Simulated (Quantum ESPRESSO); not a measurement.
**LiO in Quantum ESPRESSO: convergence with smearing width**

The system is LiO.

```xyz
2
Lattice="2.6716 0.0000 0.0000 0.0000 2.6716 0.0000 0.0000 0.0000 2.1319" Properties=species:S:1:pos:R:3 pbc="T T T"
O     1.3358    1.3358    1.0659
Li    0.0000    0.0000    0.0000
```

The cell comes from a database or a generator and needn't be the stable form of this composition.

```yaml
Program: Quantum ESPRESSO 7.5
Task: single point
Functional: PBE
Potentials_or_basis: PseudoDojo 0.4.1 SR PBE standard
Cutoff: 1143 eV
Density_cutoff: 4572 eV
k_mesh: 10 × 10 × 12
Occupations: cold, width 0.5 eV
Spin: no spin polarisation
```

These are the settings of the first run; the series varies smearing width, with any setting tied to it.

Hardware: 1 thread of Intel(R) Xeon(R) Platinum 8488C (Sapphire Rapids), with other jobs on the host.

Question: The values tried are 0.5 eV, 0.3 eV, 0.2 eV, 0.136 eV, 0.1 eV, 0.05 eV, 0.025 eV, 0.01 eV, loosest first. From which on does the energy stay within 1 meV/atom of the tightest run that finished?

Answer: From 0.2 eV on.

```csv
smearing width,"energy less the tightest run, at zero smearing (meV/atom)",pressure (GPa),SCF cycles,CPU time (s),peak memory (GiB)
0.5 eV,-3.19,-1.76,8,13,0.07
0.3 eV,-1.56,-1.70,9,14,0.07
0.2 eV,-0.41,-1.70,9,14,0.07
0.136 eV,0.11,-1.73,9,15,0.07
0.1 eV,0.17,-1.76,9,15,0.07
0.05 eV,0.00,-1.75,8,13,0.07
0.025 eV,-0.01,-1.71,8,13,0.07
0.01 eV,0.00,-1.71,8,14,0.07
```

Against the tightest run, the pressure stays within 0.1 GPa from 0.5 eV on. Narrower smearing needs a denser k mesh, so at a fixed mesh the narrowest width isn't the most accurate. The tightest run that finished is the yardstick and may itself not be fully converged.

Caveat, for the tightest run too: an odd number of electrons without spin polarisation forces a metal; a magnetic or distorted state may lie lower.
